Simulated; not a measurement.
**Response of LaAg to small distortions**

```xyz
2
Lattice="3.7600 0.0000 0.0000 0.0000 3.7600 0.0000 0.0000 0.0000 3.7600" Properties=species:S:1:pos:R:3 pbc="T T T"
La    1.8800    1.8800    1.8800
Ag    0.0000    0.0000    0.0000
```

Atom numbers follow the list: La1, Ag2.

The conventional cell has a = 3.760 Å, b = 3.760 Å, c = 3.760 Å, α = 90.00°, β = 90.00°, γ = 90.00°. La (atom 1) has 8 Ag at 3.26 Å as nearest neighbours. Ag (atom 2) is surrounded by 8 La at 3.26 Å.

The cell is COD entry 9008798, as deposited and not checked against the literature; nothing was relaxed.

No spin–orbit coupling, which matters for the heavy atoms here.

Level of theory: DFT, PBE, PAW with the program's default frozen-core files, scalar-relativistic.

The runs use a Γ-centred 9×9×9 k mesh, Fermi–Dirac smearing of 0.08 eV, cutoff 420 eV, no spin polarisation.

The unchanged cell is at 3.25 GPa.

In a metal, stresses and small energies carry noise from the k mesh.

x, y and z are the Cartesian axes of the cell as listed; fractional coordinates follow a strain, and an engineering shear is twice the off-diagonal strain component.

**Question.** One change gave: energy change +0.2 meV/atom; stress change (xx, yy, zz, yz, xz, xy) 0.09, 0.09, -0.21, 0.00, 0.00, 0.00 GPa, compression positive. Which change was it?
A. z strained by +1 % at fixed volume
B. z strained by -1 % at fixed volume
C. atom 2 (Ag) moved by (0.0500, 0.0000, 0.0000) Å

**Answer.** A. For z strained by -1 % at fixed volume: energy change +0.2 meV/atom; stress change (xx, yy, zz, yz, xz, xy) -0.11, -0.11, 0.18, 0.00, 0.00, 0.00 GPa, compression positive. For atom 2 (Ag) moved by (0.0500, 0.0000, 0.0000) Å: energy change +1.6 meV/atom; stress change (xx, yy, zz, yz, xz, xy) 0.01, 0.05, 0.05, 0.00, 0.00, 0.00 GPa, compression positive; change of the force on Ag2 (-0.129, 0.000, 0.000) eV/Å.

**Question.** What force constant does this one finite step give for Ag2 along its displacement (all its periodic images move with it)?

**Answer.** k = −ΔF·u/|u|² = 2.59 eV/Å², so the force pulls the atom back.

Run times: 4 timed runs behind this (inputs of 2 atoms) took 4.3 to 14 s of wall time each, on one thread (processor not recorded). The program was a development build.
